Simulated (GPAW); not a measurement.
The system is MoW.

```xyz
2
Lattice="1.5793 -2.2343 0.0000 1.5793 2.2343 0.0000 0.0000 0.0000 4.4866" Properties=species:S:1:pos:R:3 pbc="T T T"
W     1.5793    0.0000    2.2433
Mo    0.0000    0.0000    0.0000
```

The cell comes from a database or a generator and needn't be the stable form of this composition.

```yaml
Program: GPAW 26.7.0
Task: relaxation of cell and atoms
Functional: PBEsol
Dispersion: D3(BJ)
Potentials_or_basis: PAW data sets generated in the run's folder for this functional
Cutoff: 600 eV
Basis: pw
k_mesh: 8 × 8 × 5
Occupations: fermi-dirac, width 0.05 eV
Spin: no spin polarisation
```

At the start: pressure -13.2 GPa; volume 15.83 Å³/atom.

Q: How do energy, volume and symmetry change on relaxing?

A: Over 5 steps the energy falls by 31.4 meV/atom and the volume is 15.12 Å³/atom (-4.5 %); space group Cmmm (No. 65, to 0.05 Å).

The path:
```tsv
step	energy change (eV)	largest force (eV/Å)	pressure (GPa)	volume (Å³)
1	0.0000	0.0000	-13.23	31.66
2	-0.0519	0.0000	-5.49	30.79
3	-0.0619	0.0000	0.39	30.20
4	-0.0622	0.0000	0.16	30.22
5	-0.0628	0.0000	-0.11	30.24
```

Final structure:
```
W Mo
1.0
     1.55917   -2.21249    0.00000
     1.55917    2.21249    0.00000
     0.00000    0.00000    4.38371
W Mo
1 1
Direct
  0.50000 0.50000 0.50000
  0.00000 0.00000 0.00000
```

Caveat: the real-space grid changes only in steps as the cell moves; pairwise dispersion overbinds metals, which lowers pressure and volume.

Timing: the PBEsol+D3(BJ) cell relaxation behind this (2 atoms in its input) took 58 s (wall time) on one thread of AMD EPYC 9R45 (Zen 5). The host was shared with other jobs, which can slow a run.
